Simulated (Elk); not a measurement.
**Density of states of DyAs**

```cif
data_structure
_symmetry_space_group_name_H-M 'P 1'
_symmetry_Int_Tables_number 1
_cell_length_a 4.1058
_cell_length_b 4.1058
_cell_length_c 4.1058
_cell_angle_alpha 60.000
_cell_angle_beta 60.000
_cell_angle_gamma 60.000
_cell_volume 48.94
loop_
_atom_site_label
_atom_site_type_symbol
_atom_site_fract_x
_atom_site_fract_y
_atom_site_fract_z
_atom_site_occupancy
Dy1 Dy 0.50000 0.50000 0.50000 1
As1 As 0.00000 0.00000 0.00000 1
```

The runs use the primitive cell with vectors (0.000, 2.903, 2.903), (2.903, 0.000, 2.903), (2.903, 2.903, 0.000) Å, to which the k mesh refers.

The conventional cell has a = 5.807 Å, b = 5.807 Å, c = 5.807 Å, α = 90.00°, β = 90.00°, γ = 90.00°. Dy (atom 1) is surrounded by 6 As at 2.90 Å. As (atom 2) has 6 Dy at 2.90 Å as nearest neighbours.

Structure from Materials Project entry mp-2627 (possibly hypothetical), not relaxed further.

Semilocal functionals without a Hubbard term describe localised f shells poorly; where the shell is localised, the real material differs.

Runs of this kind can end on a higher state of the open shell or of the magnetic order, so this needn't be the ground state of the method.

Spin–orbit coupling is left out, though it moves levels of the heavy atoms by tenths of an eV or more.

All numbers below come from DFT, PBE, all-electron APW+lo, Dirac cores, scalar-relativistic bands in Elk 11.2.3 with local patches.

Settings: a Γ-centred 9×9×9 k mesh, Fermi–Dirac smearing of 0.0272 eV, R·Kmax = 8 on the mean sphere radius, lmax = 10, spin-polarised from start moments Dy1 up, ending with a cell moment of 4.91 μB; no run of a second program bears this one out, and levels, gaps and moments can depend on Elk's basis and start.

States per eV and cell, averaged over 0.6 eV, from -10.7 to 6.4 eV, with energies (bin centres) from the Fermi level; empty bins are left out. The partial columns, the largest 4 alone, are parts inside the muffin-tin spheres by angular momentum, or the part between the spheres (interstitial), summed over atoms of an element and both spins.

```csv
E (eV),spin-up,spin-down,Dy f,interstitial,Dy d,As p
-10.5,0.09,0.06,0.00,0.05,0.00,0.00
-10.0,0.59,0.40,0.00,0.29,0.02,0.00
-9.4,1.05,1.21,0.01,0.59,0.05,0.00
-8.8,0.00,0.06,0.00,0.01,0.00,0.00
-4.2,0.33,0.00,0.26,0.05,0.00,0.02
-3.6,7.52,0.18,7.04,0.38,0.03,0.18
-3.0,3.97,0.65,3.37,0.67,0.08,0.38
-2.4,1.82,0.67,1.25,0.64,0.08,0.39
-1.9,1.03,0.68,0.06,0.79,0.19,0.57
-1.3,1.57,2.15,0.23,1.52,0.51,1.34
-0.7,0.76,1.79,1.20,0.59,0.16,0.55
-0.1,0.24,4.24,4.03,0.23,0.07,0.13
0.5,0.08,3.42,3.09,0.21,0.08,0.09
1.0,0.14,3.53,3.31,0.18,0.08,0.07
1.6,0.28,0.17,0.05,0.20,0.14,0.04
2.2,0.45,0.32,0.04,0.35,0.28,0.06
2.8,0.67,0.48,0.04,0.51,0.45,0.08
3.3,0.67,0.68,0.04,0.56,0.57,0.08
3.9,1.16,0.62,0.03,0.65,0.87,0.07
4.5,1.73,1.14,0.03,0.97,1.49,0.11
5.1,1.11,1.67,0.03,0.88,1.45,0.14
5.7,1.32,1.14,0.02,0.77,1.25,0.17
6.2,0.90,1.39,0.03,0.79,1.02,0.16
```

Q: Which of the resolved shells contributes most within 0.3 eV of the Fermi level?

A: Dy f, with 90 % of all states there; As p follows with 3 %.

Q: Where is the centre of the filled Dy f states between -15 eV and the top of the filled states?

A: -2.59 eV from the Fermi level.

Cost: the Elk run behind this (2 atoms in its input) took 4.6 min of wall time on one thread of Arm Neoverse N1. Launch command: `OMP_NUM_THREADS=1 elk`. The host was shared with other jobs, which can slow a run.
